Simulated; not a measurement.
**TaF3 under changes of volume**

One of the cells (14.843 Å³/atom); the others are scaled copies at fixed shape and fractional positions:

```
CELL_PARAMETERS angstrom
3.90120 0.00000 0.00000
0.00000 3.90120 0.00000
0.00000 0.00000 3.90120
ATOMIC_POSITIONS crystal
Ta 0.00000 0.00000 0.00000
F 0.00000 0.00000 0.50000
F 0.00000 0.50000 0.00000
F 0.50000 0.00000 0.00000
```

| Property | Result |
| --- | --- |
| Program | unnamed code |
| Functional | PBE |
| Potentials or basis | built-in PAW |
| Cutoff | 420 eV (not typed: the program's choice for these potentials) |
| k mesh | 7 × 7 × 7 |
| Occupations | fermi-dirac, width 0.05 eV |
| Spin | no spin polarisation |

| volume (Å³/atom) | energy over the lowest point (meV/atom) | pressure (GPa) |
| --- | --- | --- |
| 13.953 | 291.86 | 40.3 |
| 14.250 | 222.40 | 35.0 |
| 14.547 | ? | ? |
| 14.843 | 110.57 | 25.7 |
| 15.140 | 66.71 | 21.7 |
| 15.437 | 30.15 | 18.0 |
| 15.734 | 0.00 | 14.7 |

What does the run at 14.547 Å³/atom give?

Energy over the lowest point 162.20 meV/atom; pressure 30.1 GPa.

Worked out: A Birch-Murnaghan fit of order 3 (a polynomial in V^(-2/3)) to the other rows has no minimum within the range. It gives 162.14 meV/atom at 14.547 Å³/atom, against the run's 162.20, and -dE/dV = 30.1 GPa, against 30.1.

Energies are extrapolated to zero smearing.

Cost: 7 timed runs behind this (PBE single point; inputs of 4 atoms) took 0.95 to 1.3 s of wall time each (median 1 s), on 2 threads of Arm Neoverse V1. Launch command: `dft run input.yaml --threads 2 --pin off --max-ram 5120MiB --backend cpu --events-out ev --progress --plain --runs-dir out`. The hosts were shared, so the times are rough. The program was a development build.
